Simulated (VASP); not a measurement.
Crystal: YbB6.

```
CELL_PARAMETERS angstrom
4.14440 0.00000 0.00000
0.00000 4.14440 0.00000
0.00000 0.00000 4.14440
ATOMIC_POSITIONS crystal
Yb 0.00000 0.00000 0.00000
B 0.50000 0.50000 0.79300
B 0.50000 0.50000 0.20700
B 0.50000 0.79300 0.50000
B 0.79300 0.50000 0.50000
B 0.50000 0.20700 0.50000
B 0.20700 0.50000 0.50000
```

Base run:

- Program: VASP 6.6.1
- Functional: PBEsol
- Potentials or basis: VASP PAW PBE potentials, release 64 (Yb, B)
- Cutoff: 520 eV
- k mesh: 5 × 5 × 5
- Occupations: fermi-dirac, width 0.05 eV
- Spin: collinear spin, ferromagnetic start
- Starting moments: [1.0, 0.0, 0.0, 0.0, 0.0, 0.0, 0.0] μB

Its results: pressure -3.1 GPa; net moment -0.07 μB per cell; largest force 1.681 eV/Å.

Question: After a change of settings the same cell gave: pressure 2.3 GPa; net moment 0.00 μB per cell; largest force 1.753 eV/Å. Which change was it?
A. functional from PBEsol to r2SCAN; further incar settings from ALGO = Fast; EDIFF = 1e-06 to ALGO = Normal; EDIFF = 1e-06
B. functional from PBEsol to revPBE
C. functional from PBEsol to AM05
D. functional from PBEsol to RPBE

Answer: B.

revPBE binds less tightly than PBEsol, so the same cell stands under more pressure.

Caveats: the PAW data sets were made with another functional, which shifts forces and pressure a little.

Runs at the PBE level aren't shown here.

Wall-clock times with 7 atoms in the input: revPBE band structure, 5.1 min; AM05 band structure, 5.1 min; PBEsol band structure, 5.4 min; RPBE band structure, 5.9 min; r2SCAN band structure, 13 min. They ran on one MPI rank of AMD EPYC 9R45 (Zen 5). Launch command: `mpirun -np 1 vasp_std > vasp.out`. This isn't a like-for-like benchmark. The hosts were shared, so the times are rough.
